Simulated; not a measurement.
Crystal: TePd.

```
CELL_PARAMETERS angstrom
4.15210 0.00000 0.00000
-2.07605 3.59582 0.00000
0.00000 0.00000 5.67190
ATOMIC_POSITIONS crystal
Te 0.66667 0.33333 0.75000
Te 0.33333 0.66667 0.25000
Pd 0.00000 0.00000 0.50000
Pd 0.00000 0.00000 0.00000
```

Program: an electronic-structure code. Alike in all runs: task band structure; potentials or basis built-in PAW; no spin polarisation; cell as given; k mesh 7 × 7 × 5; smearing fermi-dirac 0.05 eV.

**Question.** Order these runs on this cell by their pressure, lowest first.
A. level PBEsol; cutoff (eV) 420
B. level r2SCAN; cutoff (eV) 500
C. level LDA; cutoff (eV) 420

**Answer.** C (-3.4 GPa), A (-0.7 GPa), B (3.1 GPa).

Caveats: the PAW data sets come from PBE, with cores solved anew for the run's functional, which leaves a small shift of forces and pressure.

Cost: 3 timed runs behind this (inputs of 4 atoms) took 16 to 19 s of wall time each, on 1 to 2 threads of AMD EPYC 7R43 (Zen 3) or Intel Xeon at 2.3 GHz. The hosts were shared, so the times are rough. The program was a development build.
